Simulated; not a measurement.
**Ti3AlN: relaxed-ion elastic tensor**

All numbers below come from an electronic-structure code, DFT PBE, scalar-relativistic, plane waves, PAW. Cutoff 420 eV, 10×10×10 k-points (Γ-centred), Fermi-Dirac smearing of 0.15 eV. No spin polarisation.

Equilibrium structure at this level:
```
Ti Al N
1.0
     4.13089    0.00000    0.00000
     0.00000    4.13089    0.00000
     0.00000    0.00000    4.13089
Ti Al N
3 1 1
Direct
  0.50000 0.00000 0.50000
  0.50000 0.50000 0.00000
  0.00000 0.50000 0.50000
  0.00000 0.00000 0.00000
  0.50000 0.50000 0.50000
```

It was relaxed at this level from a Materials Project cell. In a metal, frequencies and elastic constants depend on the k mesh and the smearing, soft modes and shear constants most.

Problem. Give the relaxed-ion elastic constants (GPa, Voigt order xx yy zz yz xz xy, on the Cartesian axes of the cell above).

Solution.
```
218.2 129.9 129.9   0.0   0.0   0.0
129.9 218.2 129.9   0.0   0.0   0.0
129.9 129.9 218.2   0.0   0.0   0.0
  0.0   0.0   0.0  58.5   0.0   0.0
  0.0   0.0   0.0   0.0  58.5   0.0
  0.0   0.0   0.0   0.0   0.0  58.5
```

Problem. Is the crystal stable against homogeneous strain?

Solution. Yes: the least eigenvalue of the tensor is 58.6 GPa.

Problem. And the moduli of a polycrystal (Hill averages)?

Solution. B = 159 GPa, G = 52 GPa, E = 141 GPa, ν = 0.35.

The PBE elastic-constant run behind this (5 atoms in its input) took 25 s on one thread of AMD EPYC 9R45 (Zen 5), with a peak memory of 0.66 GiB. The command was `dft run input.yaml --threads 1 --pin off --max-ram 2560MiB --backend cpu --events-out ev --progress --plain --runs-dir out`. The host was shared, so the time is rough. The program was a development build.
